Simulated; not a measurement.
# HfS: what symmetry allows forces and stress to be

```
CELL_PARAMETERS angstrom
3.13852 0.00000 0.00000
-1.56926 2.82041 0.00000
0.00000 0.00000 3.44498
ATOMIC_POSITIONS crystal
Hf 0.01706 0.03411 0.00000
S 0.64961 0.29922 0.50000
```

Level of theory: DFT PBE, scalar-relativistic, plane waves, PAW.

Plane waves to 420 eV, a k mesh through Γ of 15×15×12 on the computed 2-atom cell and Gaussian smearing (0.10 eV); no spin polarisation.

This distorted cell has space group Amm2, with 4 operations.

Q: Without a calculation: in which directions can each atom feel a force?

A: A force must be left unchanged by every operation that keeps its atom in place, so it lies in the space that those operations leave fixed. Atoms that the group maps onto each other feel forces of one size.
| atom | site symmetry | operations at the site | equivalent to atom | allowed force (Cartesian) |
| --- | --- | --- | --- | --- |
| Hf1 | mm2 | 4 | 1 | along (0.00, 1.00, 0.00) |
| S2 | mm2 | 4 | 2 | along (0.00, 1.00, 0.00) |

That leaves 2 independent force components of 6, tied by 1 condition that the forces sum to zero, so 1 remains. A relaxation in this cell that keeps the symmetry moves the atoms in these directions alone.

Q: And the stress tensor?

A: It must be invariant under the point group, which leaves 3 independent components: yz, xz, xy vanish.

Q: Do the computed values obey this?

A: Yes. Forces (eV/Å):
```
Hf1  0.000 -2.166  0.000
S2   0.000  2.166  0.000
```

Stress (GPa, compression positive, xx yy zz yz xz xy): 39.59 15.59 24.79 0.00 0.00 0.00. The program imposes the same operations on density, forces and stress, so this confirms the analysis and is no independent test of the calculation.

Spin–orbit coupling is left out, which can shift energies with elements as heavy as these.

Cost: the PBE single point behind this (2 atoms in its input) needed 45 s of wall time on one thread (processor not recorded). The program was a development build.
